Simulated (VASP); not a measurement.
Crystal: CaF2.

```
Ca F
1.0
     3.74957    0.00000    0.00000
     0.00000    3.74957    0.00000
     0.00000    0.00000    3.02289
Ca F
1 2
Direct
  0.00000 0.00000 0.50000
  0.50000 0.00000 0.00000
  0.00000 0.50000 0.00000
```

The cell comes from a database or a generator and needn't be the stable form of this composition.

Base run:

* Program: VASP 6.6.1
* Functional: PBE0(alpha)
* Potentials or basis: VASP PAW PBE potentials, release 64 (Ca_sv, F)
* Cutoff: 520 eV
* k mesh: 4 × 4 × 5
* Occupations: fermi-dirac, width 0.05 eV
* Spin: no spin polarisation

Its results: band gap on the k mesh 11.42 eV, indirect (least direct gap 11.97 eV); pressure -3.7 GPa.

**Question.** The run is repeated on the same cell with these changes: share of exact exchange from 0.5 to 0.2. What comes out?

**Answer.** Band gap on the k mesh 7.64 eV, indirect (least direct gap 8.21 eV); pressure -1.5 GPa.

Caveats: the PAW data sets were made with another functional, which shifts forces and pressure a little; an odd mesh through Γ misses points on the zone boundary, where band edges often lie.

Of two timed runs behind this (PBE0(alpha) single point; inputs of 3 atoms), the shorter needed 5.2 min of wall time and the longer 5.7 min, on one MPI rank of Intel Xeon 6975P-C (Granite Rapids). Launch command: `mpirun -np 1 vasp_std > vasp.out`. The hosts were shared with other jobs, which can slow a run.
